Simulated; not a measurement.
ZrHg₃: distorted cells

Computed with DFT PBE, scalar-relativistic, plane waves, PAW.

Plane waves to 420 eV, a k mesh through Γ of 10×10×10 on the computed 4-atom cell and Gaussian smearing (0.10 eV); no spin polarisation.

Reference cell:

```
Zr Hg
1.0
     4.36520    0.00000    0.00000
     0.00000    4.36520    0.00000
     0.00000    0.00000    4.36520
Zr Hg
1 3
Cartesian
  0.0000 0.0000 0.0000
  0.0000 2.1826 2.1826
  2.1826 0.0000 2.1826
  2.1826 2.1826 0.0000
```

Each variant moves atoms of this cell by the vectors given, if any (Å), and then applies a symmetric strain (tensor components, Cartesian axes). The reference cell isn't relaxed at this level. Energies are per atom at zero smearing, counted from the reference cell. Pressure is positive in compression.

1. strain (xx yy zz yz xz xy, %) -1.72 -1.72 -1.72 0.00 0.00 0.00
2. strain (xx yy zz yz xz xy, %) 2.40 2.40 2.40 0.00 0.00 0.00
3. strain (xx yy zz yz xz xy, %) -0.75 -0.97 -2.36 0.00 0.24 0.00; moves: Zr1 (0.000, 0.005, 0.000); Hg2 (0.000, 0.045, 0.000); Hg3 (0.000, -0.038, 0.000); Hg4 (0.000, -0.012, 0.000)
4. strain (xx yy zz yz xz xy, %) -2.67 -2.67 -5.67 0.00 0.00 0.00; moves: Hg2 (0.000, 0.000, -0.141); Hg3 (0.000, 0.000, 0.141)
5. strain (xx yy zz yz xz xy, %) 4.20 4.20 4.20 0.00 0.00 0.00
6. strain (xx yy zz yz xz xy, %) -0.98 -0.98 -0.98 0.00 0.00 0.00
7. strain (xx yy zz yz xz xy, %) 0.91 0.91 0.91 0.00 0.00 0.00
8. strain (xx yy zz yz xz xy, %) -0.09 -0.09 -0.09 0.00 0.00 0.00
9. strain (xx yy zz yz xz xy, %) -2.47 -2.47 -2.47 0.00 0.00 0.00
10. strain (xx yy zz yz xz xy, %) 3.39 3.39 3.39 0.00 0.00 0.00
11. strain (xx yy zz yz xz xy, %) -0.95 -0.95 -0.95 0.00 0.00 0.00
12. strain (xx yy zz yz xz xy, %) 0.10 0.10 0.10 0.00 0.00 0.00

The reference cell has pressure 5.41 GPa, largest force 0.000 eV/Å and no gap (metal).

```csv
variant,ΔE (meV/atom),P (GPa),largest force (eV/Å),space group
1,56.2,12.05,0.00,Pm-3m
2,-17.6,-1.22,0.00,Pm-3m
3,43.7,10.61,0.30,P2
4,202.5,23.05,0.76,P-4m2
5,5.2,-4.66,0.00,Pm-3m
6,26.8,8.96,0.00,Pm-3m
7,-14.1,2.58,0.00,Pm-3m
8,2.0,5.72,0.00,Pm-3m
9,94.7,15.55,0.00,Pm-3m
10,-8.3,-3.26,0.00,Pm-3m
11,25.8,8.85,0.00,Pm-3m
12,-2.1,5.08,0.00,Pm-3m
```

Variants 2, 7, 10, 12 lie under the reference cell, which is therefore no minimum at this level.

Spin-orbit coupling is left out, which matters for the bands of heavy elements.

Timing: 13 timed runs behind this (PBE single point; inputs of 4 atoms) took 12 to 98 s of wall time each (median 15 s), on one thread (processor not recorded). The program was a development build.
